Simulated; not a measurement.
Predict the output of the script below (unnamed code through its Python package).

Script `run_edit.py`:
```python
"""Keys set on an Input object, for EuCd."""

import warnings

import dft as az
from pymatgen.core import Lattice, Structure
from pymatgen.io.ase import AseAtomsAdaptor

SETTINGS = {
    "kmesh": (7, 7, 7),
    "filling": "cold",
    "smearing_width": 0.15,
}


def main() -> None:
    warnings.simplefilter("ignore", az.DeckWarning)

    pmg_structure = Structure(
        Lattice([[3.9169, 0.0, 0.0], [0.0, 3.9169, 0.0], [0.0, 0.0, 3.9169]]),
        ["Eu", "Cd"],
        [
            [0.5, 0.5, 0.5],
            [0.0, 0.0, 0.0],
        ],
    )
    xtal = az.Crystal.from_ase(AseAtomsAdaptor.get_atoms(pmg_structure)).moments(Eu=4.9)

    base = xtal.calculation()
    base = base.kpoints(mesh=SETTINGS["kmesh"])
    base = base.pseudopotentials("paw")
    base = base.occupations(SETTINGS["filling"], width=SETTINGS["smearing_width"])
    base = base.spin("collinear")
    base = base.functional(az.Functional.PBE)
    base = base.band_table()
    typed = base.input()
    rows = []
    for value in [4, 6, 9]:
        edited = typed.set(az.key.basis.ecutrho_ratio, value)
        report = az.Session.from_dict(edited).plan().execute().report
        rows.append((value, report["free_energy_ev"], report["n_iterations"], len(report["eigenvalues_ev"][0]) if "eigenvalues_ev" in report else 0))
    for row in rows:
        print("; ".join(f"{name} = {round(v, 4) if isinstance(v, float) else v}" for name, v in zip(["density ratio", "F eV", "iterations", "bands listed"], row)))
    print(edited.to_yaml())


if __name__ == "__main__":
    main()
```

```console
$ python run_edit.py
density ratio = 4; F eV = -17021.6257; iterations = 17; bands listed = 26
density ratio = 6; F eV = -17021.6257; iterations = 17; bands listed = 26
density ratio = 9; F eV = -17021.6257; iterations = 17; bands listed = 26
crystal:
  lattice:
    - [3.9169, 0.0, 0.0]
    - [0.0, 3.9169, 0.0]
    - [0.0, 0.0, 3.9169]
  atoms:
    - { symbol: Eu, position: [0.5, 0.5, 0.5] }
    - { symbol: Cd, position: [0.0, 0.0, 0.0] }
kpoints:
  mp_grid:
    grid: [7, 7, 7]
hamiltonian:
  xc: pbe
  pseudopotentials:
    kind: paw
magnetization:
  spin_polarized: true
  per_species:
    Eu: 4.9
scf:
  occupations:
    method: cold
    width: 0.15
output:
  eigenvalues: true
basis:
  ecutrho_ratio: 9
```

Notes:
- Total energies depend on the potentials; only differences at equal settings carry meaning. A total without «per atom» is that of the cell as typed.
- Open f shells: without a Hubbard U, without spin-orbit coupling; the state reached hangs on the start and needn't be the lowest.
- The mesh is modest for a metal, so energies can be off by several to tens of meV an atom and pressures by half a GPa or more; differences at equal mesh fare better.
- This cell is a computed structure, which may not be the phase found in nature.
- Timing: 8.2 s on 1 thread of AMD EPYC 9R45 96-Core Processor (Zen 5), on a shared host, peak memory 0.59 GiB.

(Lines on the test bed's own set-up are left out of the output.)
